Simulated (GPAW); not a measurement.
A calculation with GPAW 26.7.0 of TaF3 (ASE script, structure typed inline):

Contents of run.py:

```python
from ase import Atoms
from ase.dft.bandgap import bandgap
from ase.io import write
from ase.units import Bohr, GPa
from gpaw import GPAW, PW
from gpaw.elf import elf_from_dft_calculation

atoms = Atoms(['Ta', 'F', 'F', 'F'],
              cell=[[3.9012, 0.0, 0.0],
                    [0.0, 3.9012, 0.0],
                    [0.0, 0.0, 3.9012]],
              scaled_positions=[[0.0, 0.0, 0.0],
                                [0.0, 0.0, 0.5],
                                [0.0, 0.5, 0.0],
                                [0.5, 0.0, 0.0]],
              pbc=True)

calc = GPAW(mode=PW(800),
            xc='PBE',
            kpts={'size': (7, 7, 7), 'gamma': True},
            occupations={'name': 'fermi-dirac', 'width': 0.05},
            nbands=31,
            convergence={'density': 1e-05, 'energy': 1e-05},
            maxiter=150,
            txt='gpaw.txt')
atoms.calc = calc
energy = atoms.get_potential_energy()
forces = atoms.get_forces()
stress = atoms.get_stress()
calc.write('gs.gpw')
write('result.traj', atoms)
print(f'Energy: {energy:.6f} eV')
print('Forces (eV/A):')
print(forces.round(4))
print('Stress (GPa):', (stress / GPa).round(3))
print('Fermi level:', round(calc.get_fermi_level(), 4), 'eV')
print(f'Gap: {bandgap(calc)[0]:.4f} eV, direct: {bandgap(calc, direct=True)[0]:.4f} eV')

# fields on the real-space grid
write('density.cube', atoms, data=calc.get_pseudo_density() * Bohr**3)
write('potential.cube', atoms, data=calc.get_electrostatic_potential())
write('elf.cube', atoms, data=elf_from_dft_calculation(calc).data)
```

Potentials or basis: GPAW PAW data sets (gpaw-data 1.2.1), pw.

Command:

```console
$ OMP_NUM_THREADS=1 python run.py
```

Write the same calculation in another form: cli, Cartesian positions.

As run:

The input TaF3.xyz:

```xyz
4
Lattice="3.9012000000 0.0000000000 0.0000000000 0.0000000000 3.9012000000 0.0000000000 0.0000000000 0.0000000000 3.9012000000" Properties=species:S:1:pos:R:3 pbc="T T T"
Ta     0.0000000000      0.0000000000      0.0000000000
F      0.0000000000      0.0000000000      1.9506000000
F      0.0000000000      1.9506000000      0.0000000000
F      1.9506000000      0.0000000000      0.0000000000
```

Potentials or basis: GPAW PAW data sets (gpaw-data 1.2.1), pw.

Launch:

```console
$ OMP_NUM_THREADS=1 gpaw run TaF3.xyz -p 'mode=PW(800),xc=PBE,kpts={size:(7,7,7),gamma:True},occupations={name:fermi-dirac,width:0.05},nbands=31,convergence={density:1e-05,energy:1e-05},maxiter=150,txt=gpaw.txt' --properties efs -w gs.gpw
```

Both were run:

|  | ASE script, structure typed inline | cli, Cartesian positions |
| --- | --- | --- |
| Pressure | 24.8 GPa | 24.8 GPa |
| Band gap on the k mesh | none (metal or under the smearing width) | none (metal or under the smearing width) |

Keys that steer only the numerical path or the files written may differ.

Caveat: so large a pressure means that the cell lies far from this level's equilibrium, or that cutoff or potentials fall short.

Run times: two timed runs behind this (PBE single point; inputs of 4 atoms) took 36 s of wall time each, on one thread of Arm Neoverse V1. The hosts were shared with other jobs.
